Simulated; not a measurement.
The system is YNiC2.

```
CELL_PARAMETERS angstrom
3.61052 0.00000 0.00000
0.00000 2.24280 2.99123
0.00000 -2.24280 2.99123
ATOMIC_POSITIONS crystal
Y 0.00000 0.00314 0.00314
Ni 0.50000 0.61343 0.61343
C 0.50000 0.15059 0.45584
C 0.50000 0.45584 0.15059
```

The cell is a database's computed one.

```yaml
Program: an electronic-structure code
Task: relaxation of cell and atoms
Functional: PBEsol
Potentials_or_basis: built-in PAW
Cutoff: "420 eV (not typed: the program's choice for these potentials)"
k_mesh: 7 × 8 × 8
Occupations: fermi-dirac, width 0.05 eV
Spin: collinear spin, ferromagnetic start
Starting_moments: "[0.0, 1.0, 0.0, 0.0] μB"
```

At the start: volume 12.11 Å³/atom.

Where does the relaxation end?

It ends after 8 steps and the volume is 11.80 Å³/atom (-2.5 %); space group Amm2 (No. 38, to 0.05 Å); moment 0.00 μB per cell.

The path:
```tsv
step	energy change (eV)	largest force (eV/Å)	volume (Å³)
1	0.0000	0.1681	48.44
2	-0.0178	0.0845	47.31
3	-0.0183	0.0415	47.22
4	-0.0183	0.0107	47.24
5	-0.0183	0.0001	47.24
6	-0.0167	0.0005	47.24
7	-0.0167	0.0001	47.22
8	-0.0167	0.0001	47.22
```

Final structure:
```
CELL_PARAMETERS angstrom
3.55441 0.00000 0.00000
0.00000 2.24083 2.96426
0.00000 -2.24083 2.96426
ATOMIC_POSITIONS crystal
Y 0.00000 0.00339 0.00339
Ni 0.50000 0.61363 0.61363
C 0.50000 0.14976 0.45622
C 0.50000 0.45622 0.14976
```

Caveat: the plane-wave basis is chosen anew once the cell has moved, so the energies of steps on either side of that aren't comparable; the PAW data sets come from PBE, with cores solved anew for the run's functional, which leaves a small shift of forces and pressure; the starting moments weren't kept.

Cost: the PBEsol cell relaxation behind this (4 atoms in its input) took 38 s of wall time on 2 threads of AMD EPYC 9R45 (Zen 5), with a peak memory of 0.57 GiB. Launch command: `dft run input.yaml --threads 2 --pin off --max-ram 5632MiB --backend cpu --events-out ev --progress --plain --runs-dir out`. The host was shared with other jobs. The program was a development build.
